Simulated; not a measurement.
**LiNbO2: pressure coefficient of the gap from its deformation potential**

These are results of DFT r2SCAN, scalar-relativistic, plane waves, PAW, not measurements. Cutoff 500 eV, mesh 12×12×4 in the first runs.

The relaxed cell is P6_3/mmc with a = 2.903 Å, c = 10.435 Å. An equation of state gives B0 = 157.9 GPa at V0 = 9.522 Å³/atom, and gaps on the k mesh of 1.870 eV at 9.237 Å³/atom, 1.844 eV at 9.522 Å³/atom, 1.819 eV at 9.808 Å³/atom.

Predict dE_g/dP at zero pressure, and compare with cells relaxed under pressure.

A parabola in ln V through the three points has the slope a = dE_g/d ln V = -0.85 eV at V0. Since dP = −B d ln V, dE_g/dP = −a/B = 5.4 meV/GPa. Separate runs under pressure gave gaps (over the zone) of 1.827 eV at -2.99 GPa, 1.844 eV at -0.02 GPa, 1.860 eV at 2.99 GPa, a slope of 5.4 meV/GPa at zero. The two routes agree within 0.1 meV/GPa. Compression widens this gap. Pressure coefficients of semilocal functionals are as a rule better than their gaps.

Run times: 18 of the runs behind this (inputs of 8 atoms) needed 12 to 93 s of wall time each (median 39 s), on 2 threads of various AMD EPYC, Arm Neoverse and Intel Xeon processors. The hosts were shared, so the times are rough. The program was a development build.
